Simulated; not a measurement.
Two runs on Ta

The cell is COD entry 1534932, as deposited and not checked against the literature; nothing was relaxed.

First run: DFT, PBE, PAW with the program's default frozen-core files, scalar-relativistic.

Command: `dft run input.yaml --threads 1 --pin off --max-ram 2048MiB --backend cpu --events-out ev --progress --plain --runs-dir out` The run took 4.6 s on 1 thread of Arm Neoverse V1, with other jobs on the host, peak memory 0.39 GiB.

```yaml
crystal:
  lattice:
    - [0.0, 2.11, 2.11]
    - [2.11, 0.0, 2.11]
    - [2.11, 2.11, 0.0]
  atoms:
    - { symbol: Ta, position: [0.0, 0.0, 0.0] }
kpoints:
  mp_grid: { grid: [15, 15, 15] }
scf:
  occupations: { method: fermi_dirac, width: 0.08 }
hamiltonian:
  xc: pbe
  pseudopotentials: { kind: paw }
output:
  forces: true
  stress: true
  eigenvalues: true
  efg: { contact_densities: true }
basis:
  ecutwfc: 800
```

Result: converged; pressure 0.55 GPa; 6 SCF iterations.

Spin–orbit coupling is left out, though it moves levels of the heavy atoms by tenths of an eV or more.

The input is then changed:

```diff
@@ -12,5 +12,5 @@
 hamiltonian:
   xc: pbe
-  pseudopotentials: { kind: paw }
+  pseudopotentials: { kind: paw_fr }
 output:
   forces: true
@@ -18,5 +18,12 @@
   eigenvalues: true
   efg: { contact_densities: true }
+  write_density: true
+  write_potential: true
+  elf: true
+  volumetric_format: npy
 basis:
-  ecutwfc: 800
+  ecutwfc: "300 eV"
+magnetization:
+  noncollinear: true
+  spin_orbit: true
```

(1) What does the second run give?

## Answers

(1) It converged; pressure 0.33 GPa; 6 SCF iterations.
